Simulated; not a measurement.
# ³³S NMR of the central transition in H₄SO₅

Cell: a Materials Project structure (computed, not necessarily an observed phase), taken as it stands.

```
H S O
1.0
     7.03232    0.00000    0.00000
     0.58922    7.01920    0.00000
     1.24224    0.38325    8.10056
H S O
16 4 20
Cartesian
  1.4339 1.1334 4.5668
  5.6691 5.0920 7.3344
  4.8499 6.7899 4.0822
  3.1518 2.2216 0.7273
  6.7100 2.2101 0.6967
  6.1400 2.7988 2.2257
  5.6969 1.2419 1.6733
  2.5495 6.3341 1.8410
  3.0506 4.7579 1.8555
  3.5223 5.6413 3.0947
  3.1594 6.1383 6.4570
  2.0884 5.2037 7.4113
  2.7276 4.5893 5.9182
  6.1674 1.2201 6.3718
  6.0222 2.8598 5.7971
  5.2783 1.6373 4.9776
  3.0090 2.2917 3.6385
  5.8865 5.9042 0.2697
  6.0700 4.9848 4.4526
  2.8780 1.4936 7.8042
  1.7323 1.3243 3.6508
  6.9343 4.8578 0.3535
  7.1037 5.9775 4.4082
  1.8481 2.5534 7.6990
  4.1813 1.4066 3.8879
  4.4889 5.1367 0.1462
  4.6573 5.8091 4.2240
  4.2856 2.2149 7.9018
  2.8424 3.3091 4.6587
  7.3145 7.0753 7.1501
  6.0711 3.9424 3.4378
  1.4252 0.3264 0.9201
  3.0144 2.8000 2.2649
  5.7335 6.6778 1.4892
  5.8557 4.3705 5.8072
  2.9836 0.7053 6.5733
  5.9691 2.1887 1.4496
  2.7640 5.5057 2.4323
  2.8824 5.1936 6.6910
  6.0787 1.8549 5.5702
```

Atoms are numbered from 1 in the order listed; like atoms form one site, named after its first atom.

All values are calculated (DFT, r2SCAN, plane waves and PAW, scalar-relativistic, 500 eV cutoff, Γ-centred 3×3×3 k-points, Fermi–Dirac smearing 0.02 eV), not measured.

³³S has I = 3/2 and Q = -69.40 mb (Pyykkö 2018); at 23.5 T its Larmor frequency is ν₀ = 76.9 MHz. Only the quadrupole interaction is simulated: positions count from each site's isotropic chemical shift, and shift anisotropy, dipolar and J coupling are left out.

(1) What does the ³³S spectrum (static powder) show for each site?

Answers

(1) 

```tsv
site	first shell	C_Q (MHz)	η	P_Q (MHz)	δ_QIS (ppm)	breadth (kHz)
S17	4 O at 1.45–1.60 Å	-8.30	0.44	8.57	-311	163
S18	4 O at 1.45–1.60 Å	-8.52	0.35	8.69	-320	161
S19	4 O at 1.43–1.65 Å	-11.4	0.65	12.2	-633	353
S20	4 O at 1.46–1.58 Å	-7.35	0.27	7.44	-234	114
```

δ_QIS = −(ν_Q²/30ν₀²)[I(I+1) − 3/4](1 + η²/3) × 10⁶ ppm with ν_Q = 3|C_Q|/[2I(2I−1)]; it falls as 1/B₀² in ppm, and the breadth as 1/B₀ in kHz.

The largest force is 0.7 eV/Å, so the atoms aren't at the calculated equilibrium and relaxing them would move these values.

The run behind this (40 atoms in its input) took 4.2 min (wall time) on one thread of AMD EPYC 7R43 (Zen 3). Command: `dft run input.yaml --threads 1 --pin off --max-ram 2560MiB --backend cpu --events-out ev --progress --plain --runs-dir out`. The host was shared, and the program was a development build.
